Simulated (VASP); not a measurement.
Crystal: CaHg.

```
Hg Ca
1.0
     3.75465    0.00000    0.00000
     0.00000    3.75465    0.00000
     0.00000    0.00000    3.75465
Hg Ca
1 1
Direct
  0.50000 0.50000 0.50000
  0.00000 0.00000 0.00000
```

The cell comes from a database or a generator and needn't be the stable form of this composition.

```yaml
Program: VASP 6.6.1
Task: single point
Functional: PBE
Potentials_or_basis: VASP PAW PBE potentials, release 64 (Hg, Ca_sv)
Cutoff: 520 eV
k_mesh: 7 × 7 × 7
Occupations: fermi-dirac, width 0.05 eV
Spin: no spin polarisation
```

On this cell: pressure 1.5 GPa; largest force zero by symmetry; band gap on the k mesh none (metal or under the smearing width).

The same run follows on a disturbed copy (atoms moved at random, drawn with an rms of 0.05 Å):

```xyz
2
Lattice="3.7547 0.0000 0.0000 0.0000 3.7547 0.0000 0.0000 0.0000 3.7547" Properties=species:S:1:pos:R:3 pbc="T T T"
Hg    1.8806    1.8605    1.8621
Ca    0.0037   -0.0071   -0.0033
```

Task: What changes?

Result: The energy (extrapolated to zero smearing) moves by +0.1 meV/atom; pressure 1.5 GPa; largest force 0.032 eV/Å; band gap on the k mesh none (metal or under the smearing width).

Forces in eV/Å, atoms in the order of the input:
```
Hg   0.001  0.020  0.025
Ca  -0.001 -0.020 -0.025
```

Timing: of two timed runs behind this (PBE single point; inputs of 2 atoms), the shorter needed 9.5 s of wall time and the longer 62 s, on one MPI rank of Intel Xeon Platinum 8559C (Emerald Rapids). Launch command: `mpirun -np 1 vasp_std > vasp.out`. The hosts were shared with other jobs, which can slow a run.
